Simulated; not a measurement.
## SnF$_{4}$: computed DOS

Space group I4/mmm (No. 139). a = 4.050 Å, b = 4.050 Å, c = 7.930 Å, α = 90.00°, β = 90.00°, γ = 90.00°
```csv
atom,site,symmetry,x,y,z
Sn,2a,4/mmm,0.0000,0.0000,0.0000
F,4e,4mm,0.0000,0.0000,0.2370
F,4c,mmm.,0.0000,0.5000,0.0000
```

The runs use the primitive cell with vectors (-2.025, 2.025, 3.965), (2.025, -2.025, 3.965), (2.025, 2.025, -3.965) Å, to which the k mesh refers.

The geometry is COD entry 1528582, unchecked; take it as a test cell.

Spin–orbit coupling is left out, though it moves levels of the heavy atoms by tenths of an eV or more.

Level of theory: DFT, PBE, all-electron LAPW, scalar-relativistic.

Numerical set-up: a Γ-centred 6×6×8 k mesh, Fermi–Dirac smearing of 0.03 eV, basis error target 1 meV/atom, no spin polarisation; this mesh doesn't keep the crystal's whole symmetry, which leaves small spurious terms.

(1) Which of the resolved shells contributes most in the top eV of the valence band?

(2) Tabulate the density of states.

## Answers

(1) F 2p, with 99 % of all states there; Sn 5p follows with 1 %.

(2) States per eV and cell, averaged over 0.4 eV, from -7.8 to 5.6 eV, with energies (bin centres) from the valence-band top; empty bins are left out. The partial columns, the largest 4 alone, are projections on Löwdin-orthogonalised atomic shells (those that the program's projection atoms carry: the occupied ones and, for some elements, an empty d or f shell; other empty shells have no column), summed over atoms of an element. Weights on diffuse s and p shells depend on that basis and aren't pure angular character.
```tsv
E (eV)	total	F 2p	Sn 5s	Sn 5p	F 2s
-7.7	0.26	0.16	0.07	0.00	0.01
-7.3	0.86	0.56	0.23	0.01	0.04
-6.9	0.90	0.60	0.22	0.03	0.04
-6.5	1.07	0.73	0.24	0.04	0.05
-6.1	1.30	0.91	0.25	0.07	0.05
-5.7	0.60	0.45	0.06	0.07	0.01
-5.3	0.77	0.62	0.00	0.13	0.00
-4.9	1.39	1.14	0.02	0.20	0.01
-4.5	0.79	0.66	0.01	0.10	0.01
-4.1	0.63	0.54	0.01	0.06	0.01
-3.7	1.26	1.08	0.02	0.11	0.03
-3.3	4.14	3.67	0.04	0.28	0.09
-2.9	3.05	2.75	0.03	0.15	0.06
-2.5	6.99	6.63	0.04	0.16	0.07
-2.1	7.44	7.25	0.02	0.06	0.03
-1.7	5.43	5.24	0.04	0.05	0.04
-1.3	4.60	4.40	0.04	0.05	0.03
-0.9	7.95	7.80	0.01	0.07	0.01
-0.5	6.09	6.01	0.00	0.03	0.01
-0.1	4.48	4.44	0.00	0.02	0.00
3.9	0.11	0.03	0.06	0.00	0.01
4.3	0.24	0.07	0.13	0.01	0.02
4.7	0.47	0.14	0.25	0.03	0.04
5.1	0.60	0.18	0.32	0.04	0.05
5.5	0.68	0.20	0.36	0.05	0.05
```

Run time: the run behind this (5 atoms in its input) took 34 s of wall time on 2 threads (processor not recorded). The program was a development build.
